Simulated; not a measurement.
**PbSO₃, one structure, two calculations**

Cell: a Materials Project structure (computed, not necessarily an observed phase), atoms as given.

Space group Pnma (No. 62); a = 8.0540, b = 5.5703, c = 6.9071 Å.

| site | Wyckoff | site symmetry | x | y | z |
| --- | --- | --- | --- | --- | --- |
| Pb | 4c | .m. | 0.6835 | 0.2500 | 0.3584 |
| S | 4c | .m. | 0.9651 | 0.7500 | 0.3512 |
| O9 | 8d | 1 | 0.0623 | 0.0303 | 0.7842 |
| O17 | 4c | .m. | 0.3122 | 0.7500 | 0.0160 |

One atom of each set is listed.

First run. Method: Kohn–Sham DFT, PBE, plane waves and PAW, scalar-relativistic, 420 eV cutoff, Γ-centred 3×5×4 k-points, Fermi–Dirac smearing 0.02 eV.

| site | V_zz (10²¹ V/m²) | η |
| --- | --- | --- |
| Pb | -7.31 | 0.44 |
| S | -19.23 | 0.05 |
| O9 | 11.59 | 0.13 |
| O17 | 11.85 | 0.04 |

Second run. The same atoms and settings, except that the functional is r2SCAN and the cutoff is 500 eV.

**Question.** Given the first result, estimate the second.

**Answer.** 

| site | V_zz | η | change of V_zz |
| --- | --- | --- | --- |
| Pb | -7.46 | 0.42 | -0.15 |
| S | -19.65 | 0.05 | -0.42 |
| O9 | 12.21 | 0.12 | +0.62 |
| O17 | 12.38 | 0.04 | +0.53 |

The largest change of V_zz is on O9, from 11.59 to 12.21. In per cent, |V_zz| changes by +2 on Pb, +2 on S, +4 to +5 on O (all sites that start above 0.5).

Spin–orbit coupling is left out, which by the program's warning shifts gradients at and beside heavy atoms such as Pb by some per cent, and by up to a factor of two.
For the second run: The largest force is 0.5 eV/Å, so the atoms aren't at the calculated equilibrium and relaxing them would move these values.

Time and hardware: of two timed runs behind this (inputs of 20 atoms), the shorter took 47 s of wall time and the longer 1.9 min, on one thread of Intel Xeon Platinum 8488C (Sapphire Rapids). Launch command: `dft run input.yaml --threads 1 --pin off --max-ram 2560MiB --backend cpu --events-out ev --progress --plain --runs-dir out`. The hosts were shared with other jobs. The program was a development build.
